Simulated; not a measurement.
**Pressure against volume: BaAlGeH**

```cif
data_structure
_symmetry_space_group_name_H-M 'P3m1'
_symmetry_Int_Tables_number 156
_cell_length_a 4.3448
_cell_length_b 4.3448
_cell_length_c 5.2161
_cell_angle_alpha 90.000
_cell_angle_beta 90.000
_cell_angle_gamma 120.000
_cell_volume 85.27
loop_
_atom_site_label
_atom_site_type_symbol
_atom_site_symmetry_multiplicity
_atom_site_Wyckoff_symbol
_atom_site_fract_x
_atom_site_fract_y
_atom_site_fract_z
_atom_site_occupancy
Ba1 Ba 1 a 0.00000 0.00000 0.00000 1
Al1 Al 1 c 0.66667 0.33333 0.53950 1
Ge1 Ge 1 b 0.33333 0.66667 0.45510 1
H1 H 1 c 0.66667 0.33333 0.87030 1
```

The runs use the primitive cell with vectors (4.345, 0.000, 0.000), (-2.172, 3.763, 0.000), (0.000, 0.000, 5.216) Å, to which the k mesh refers.

The structure is an experimental refinement, used without relaxation.

Spin–orbit coupling is left out, though it moves levels of the heavy atoms by tenths of an eV or more.

Methods: DFT, PBEsol, all-electron LAPW, scalar-relativistic; DFT, PBEsol, PAW with the program's default frozen-core files, scalar-relativistic.

For LAPW: a Γ-centred 8×8×6 k mesh, Fermi–Dirac smearing of 0.02 eV, basis error target 1 meV/atom, no spin polarisation. PAW takes a cutoff of 420 eV at this cell (files made with PBE, cores remade for this functional). The runs share mesh, smearing and spin set-up. Plane-wave (PAW) pressures include the program's estimate of the Pulay term.

The cell above is scaled evenly, with fractional coordinates and shape held.

```
V/V(cell)  V (Å³/atom)  P, LAPW (GPa)  P, PAW (GPa)  gap on the k mesh, LAPW (eV)  free energy over the lowest listed, PAW (meV/atom)
   0.9400       20.040           2.35          2.36                          0.82                                                 5.7
   0.9600       20.466           1.04          1.05                          0.81                                                 1.2
   0.9800       20.892          -0.14         -0.13                          0.81                                                 0.0
   0.9900       21.106          -0.68         -0.67                          0.81                                                 0.5
   1.0000       21.319          -1.19         -1.18                          0.80                                                 1.8
   1.0100       21.532          -1.68         -1.67                          0.80                                                 3.7
   1.0200       21.745          -2.14         -2.13                          0.80                                                 6.2
   1.0400       22.171          -2.98         -2.98                          0.80                                                13.0
   1.0600       22.598          -3.74         -3.74                          0.79                                                22.0
```

(1) What do Birch–Murnaghan fits to the pressures give?

Answers

(1) LAPW: V0 = 20.84 Å³/atom, B0 = 55 GPa, B0′ = 4.3; PAW: V0 = 20.84 Å³/atom, B0 = 55 GPa, B0′ = 4.3.

Cost: 18 timed runs behind this (inputs of 4 atoms) took 6 to 58 s of wall time each (median 37 s), on one thread of Intel Xeon 6975P-C (Granite Rapids) or Intel Xeon Platinum 8488C (Sapphire Rapids). Launch command: `dft run input.yaml --threads 1 --pin off --max-ram 4096MiB --backend cpu --events-out ev --progress --plain --runs-dir out`. The hosts were shared, and the program was a development build.
